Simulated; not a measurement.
Crystal: CrTe2.

```
CELL_PARAMETERS angstrom
3.86326 0.00000 0.00000
-1.93163 3.34568 0.00000
0.00000 0.00000 6.19955
ATOMIC_POSITIONS crystal
Te 0.66667 0.33333 0.74788
Te 0.33333 0.66667 0.25212
Cr 0.00000 0.00000 0.50000
```

The cell is a database's computed one.

```yaml
Program: an electronic-structure code
Task: relaxation of cell and atoms
Functional: PBE
Dispersion: D4
Potentials_or_basis: built-in PAW
Cutoff: "420 eV (not typed: the program's choice for these potentials)"
k_mesh: 8 × 8 × 5
Occupations: fermi-dirac, width 0.05 eV
Spin: collinear spin, ferromagnetic start
Starting_moments: "[0.0, 0.0, 3.0] μB"
```

At the start: volume 26.71 Å³/atom.

**Question.** How do energy, volume and symmetry change on relaxing?

**Answer.** It ends after 7 steps and the volume is 24.26 Å³/atom (-9.2 %); space group P-3m1 (No. 164, to 0.05 Å); moment 2.42 μB per cell.

Step by step:
| step | energy change (eV) | largest force (eV/Å) | volume (Å³) |
| --- | --- | --- | --- |
| 1 | 0.0000 | 0.0312 | 80.13 |
| 2 | -0.0469 | 0.3711 | 69.66 |
| 3 | -0.0520 | 0.5068 | 73.27 |
| 4 | -0.0827 | 0.0147 | 73.14 |
| 5 | -0.0833 | 0.0168 | 72.94 |
| 6 | -0.0836 | 0.0006 | 72.79 |
| 7 | -0.0821 | 0.0009 | 72.79 |

Final structure:
```
Te Cr
1.0
     3.76478    0.00000    0.00000
    -1.88239    3.26039    0.00000
     0.00000    0.00000    5.93016
Te Cr
2 1
Direct
  0.66667 0.33333 0.76090
  0.33333 0.66667 0.23910
  0.00000 0.00000 0.50000
```

Caveat: the plane-wave basis is chosen anew once the cell has moved, so the energies of steps on either side of that aren't comparable; a cell with one magnetic atom can't hold antiferromagnetic order, which such compounds often take.

Time and hardware: the PBE+D4 cell relaxation behind this (3 atoms in its input) took 27 s (wall time) on 2 threads of Intel Xeon Platinum 8488C (Sapphire Rapids), with a peak memory of 0.54 GiB. Command: `dft run input.yaml --threads 2 --pin off --max-ram 5632MiB --backend cpu --events-out ev --progress --plain --runs-dir out`. The host was shared with other jobs. The program was a development build.
